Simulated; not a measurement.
Crystal: YbAl3.

```
CELL_PARAMETERS angstrom
4.29210 0.00000 0.00000
0.00000 4.29210 0.00000
0.00000 0.00000 4.29210
ATOMIC_POSITIONS crystal
Yb 0.00000 0.00000 0.00000
Al 0.50000 0.00000 0.50000
Al 0.50000 0.50000 0.00000
Al 0.00000 0.50000 0.50000
```

The cell comes from a database or a generator and needn't be the stable form of this composition.

* Program: an electronic-structure code
* Task: relaxation of cell and atoms
* Functional: PBE
* Potentials or basis: built-in PAW
* Cutoff: 420 eV (not typed: the program's choice for these potentials)
* k mesh: 6 × 6 × 6
* Occupations: fermi-dirac, width 0.05 eV
* Spin: collinear spin, ferromagnetic start
* Starting moments: [1.0, 0.0, 0.0, 0.0] μB

At the start: volume 19.77 Å³/atom.

Question: How do energy, volume and symmetry change on relaxing?

Answer: It ends after 5 steps and the volume is 18.92 Å³/atom (-4.3 %); space group Pm-3m (No. 221, to 0.05 Å); moment 0.00 μB per cell.

The path:
| step | energy change (eV) | largest force (eV/Å) | volume (Å³) |
| --- | --- | --- | --- |
| 1 | 0.0000 | 0.0000 | 79.07 |
| 2 | -0.0248 | 0.0000 | 74.09 |
| 3 | -0.0316 | 0.0000 | 75.78 |
| 4 | -0.0317 | 0.0000 | 75.67 |
| 5 | -0.0310 | 0.0000 | 75.67 |

Final structure:
```
CELL_PARAMETERS angstrom
4.22962 0.00000 0.00000
0.00000 4.22962 0.00000
0.00000 0.00000 4.22962
ATOMIC_POSITIONS crystal
Yb 0.00000 0.00000 0.00000
Al 0.50000 0.00000 0.50000
Al 0.50000 0.50000 0.00000
Al 0.00000 0.50000 0.50000
```

Caveat: the plane-wave basis is chosen anew once the cell has moved, so the energies of steps on either side of that aren't comparable; without U or exact exchange the f levels are misplaced, which can close gaps and shift moments and volumes; the starting moments weren't kept.

Timing: the PBE cell relaxation behind this (4 atoms in its input) took 8.7 s of wall time on 2 threads of Intel Xeon Platinum 8488C (Sapphire Rapids), with a peak memory of 0.44 GiB. Command: `dft run input.yaml --threads 2 --pin off --max-ram 5632MiB --backend cpu --events-out ev --progress --plain --runs-dir out`. The host was shared, so the time is rough. The program was a development build.
